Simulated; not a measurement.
## AlNi: relaxation step by step

The cell of AlNi is invented: species swapped into a database cell of WN (Fm-3m, No. 225), with Ni on the W sites and Al on the N sites. Lengths were set from tabulated atomic sizes, so they are only a guess.

```
CELL_PARAMETERS angstrom
0.00000 2.18205 2.18205
2.18205 0.00000 2.18205
2.18205 2.18205 0.00000
ATOMIC_POSITIONS crystal
Al 0.50000 0.50000 0.50000
Ni 0.00000 0.00000 0.00000
```

The calculation used an electronic-structure code, DFT PBE, scalar-relativistic, plane waves, PAW. Cutoff 420 eV, Gaussian smearing, Γ-centred meshes. Cell and atoms relax first on a coarse mesh and then on a finer one. In between, the cell is made exact in the group found at 0.06 Å. In metals the finer mesh still leaves noise of several meV/atom or more. The steps can't lower the symmetry of their start. Collinear spin, starting moments Ni 2.0 μB; they died out on the coarse mesh, so the last step has no spin.

Steps on the 6×6×6 mesh (2 atoms, 9 steps). The free energy counts from the last step; the plane-wave basis is renewed at times, which shifts energy and pressure.

| step | ΔF (meV/atom) | V (Å³/atom) | P (GPa) |
| --- | --- | --- | --- |
| 1 | 654.4 | 10.39 | 70.29 |
| 2 | 187.1 | 11.97 | 29.05 |
| 3 | 33.2 | 13.39 | 7.33 |
| 4 | 20.5 | 14.28 | -2.28 |
| 5 | 18.8 | 14.06 | -0.08 |
| 6 | 1.9 | 14.06 | 2.25 |
| 7 | 0.2 | 14.28 | 0.45 |
| 8 | 0.1 | 14.33 | 0.05 |
| 9 | 0.0 | 14.33 | 0.04 |

The relaxed structure, after a last relaxation on the converged mesh:

```
CELL_PARAMETERS angstrom
0.00000 2.42904 2.42904
2.42904 0.00000 2.42904
2.42904 2.42904 0.00000
ATOMIC_POSITIONS crystal
Al 0.50000 0.50000 0.50000
Ni 0.00000 0.00000 0.00000
```

The symmetry stays Fm-3m (No. 225). The end has the rock salt type. The volume per atom grows by 37.9 %, from 10.4 to 14.3 Å³. The shortest distance goes from 2.18 Å (Al–Ni) to 2.43 Å (Al–Ni). The energy falls by about 0.66 eV/atom (the start's value is from the coarse mesh). Al has 6 Ni at 2.43 Å; around Ni lie 6 Al at 2.43 Å.

```json
{
 "Volume per atom": "14.33 Å³",
 "Density": "4.96 g/cm³",
 "Formation energy": "−0.03 eV/atom",
 "Gap on the 20×20×20 mesh of the 2-atom cell": "0 eV (a metal)"
}
```

Formation energies are uncorrected and refer to the elements' standard structures at the same level.

The last run used Gaussian smearing of 0.10 eV. The k mesh leaves some 4 meV/atom of noise in the energy of each metallic cell. Trial moments died out on the coarse mesh, so the last step has no spin; another magnetic start might hold. A structure relaxed within its symmetry needn't be a true minimum. In all, the 3 runs took 29 s on 1 thread of Intel(R) Xeon(R) Processor @ 2.70GHz, with other jobs on the host. Another cell of AlNi relaxed alike, in Pm-3m (a Materials Project cell), lies 0.63 eV/atom lower, so this cell isn't the stable form at this level.
